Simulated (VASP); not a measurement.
A run of VASP 6.6.1:

Contents of INCAR:

```
PREC = Accurate
ENCUT = 520
EDIFF = 1E-7
ISMEAR = 0
SIGMA = 0.1
LREAL = False
LASPH = True
NELM = 100
ALGO = Fast
ISIF = 2
LWAVE = False
LCHARG = False
GGA = PE
NBANDS = 22
```

KPOINTS

```
regular mesh
0
Gamma
  18 18 10
```

File POSCAR:

```
Ti2O
1.0
    2.9790012651      0.0000000000      0.0000000000
   -1.4895006325      2.5798907735      0.0000000000
    0.0000000000      0.0000000000      4.8050218995
Ti O
2 1
Direct
    0.6666666667      0.3333333333      0.2661597102
    0.3333333333      0.6666666667      0.7338402898
    0.0000000000      0.0000000000      0.0000000000
```

Potentials or basis: VASP PAW PBE potentials, release 64 (Ti_sv, O).

The run is started by

```sh
$ cat potpaw_PBE.64/Ti_sv/POTCAR potpaw_PBE.64/O/POTCAR > POTCAR
$ mpirun -np 1 vasp_std > vasp.out
```

Hardware: 1 thread of Intel(R) Xeon(R) Platinum 8488C (Sapphire Rapids) (shared host).

Question: How long does it take, and how much memory?

Answer: Wall time 17 min on 1 thread of Intel(R) Xeon(R) Platinum 8488C (Sapphire Rapids) (shared host), peak memory 0.34 GiB. Counts: scf iterations 50, k points 330.
